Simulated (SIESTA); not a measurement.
Cu:

```
CELL_PARAMETERS angstrom
0.00000 1.80750 1.80750
1.80750 0.00000 1.80750
1.80750 1.80750 0.00000
ATOMIC_POSITIONS crystal
Cu 0.00000 0.00000 0.00000
```

Base run:

- Program: SIESTA 5.4.2
- Functional: PBE
- Potentials or basis: SG15 1.2 (PBE files) or PseudoDojo by element
- Basis: DZP (energy shift 0.002 Ry)
- Grid cutoff: 800 Ry
- Energy shift: 0.002 Ry
- k mesh: 13 × 13 × 13
- Occupations: fermi-dirac, width 0.05 eV
- Spin: no spin polarisation

Its results: band gap on the k mesh none (metal or under the smearing width); pressure 4.1 GPa.

Problem. The run is repeated on the same cell with these changes: potentials or basis from SG15 1.2 (PBE files) or PseudoDojo by element to PseudoDojo 0.4 standard (PBE files); basis from DZP (energy shift 0.002 Ry) to SZ (energy shift 0.002 Ry). What comes out?

Solution. Band gap on the k mesh none (metal or under the smearing width); pressure 43.0 GPa.

Caveats: the basis of atomic orbitals isn't converged, which shifts pressures, moduli and gaps; semicore shells carry a single zeta, which can move pressures by several GPa and volumes by a few percent (some runs); the basis has no polarisation orbitals (some runs); the pressure on the cell as given is tens of GPa (some runs); short orbitals over semicore shells can move pressures by several GPa (some runs).

Cost: of two timed runs behind this (PBE band structure), the shorter needed 6.2 s of wall time and the longer 24 s, on one thread of Arm Neoverse V1. Launch command: `siesta < Cu.fdf > Cu.out 2>&1`. The hosts were shared with other jobs, which can slow a run.
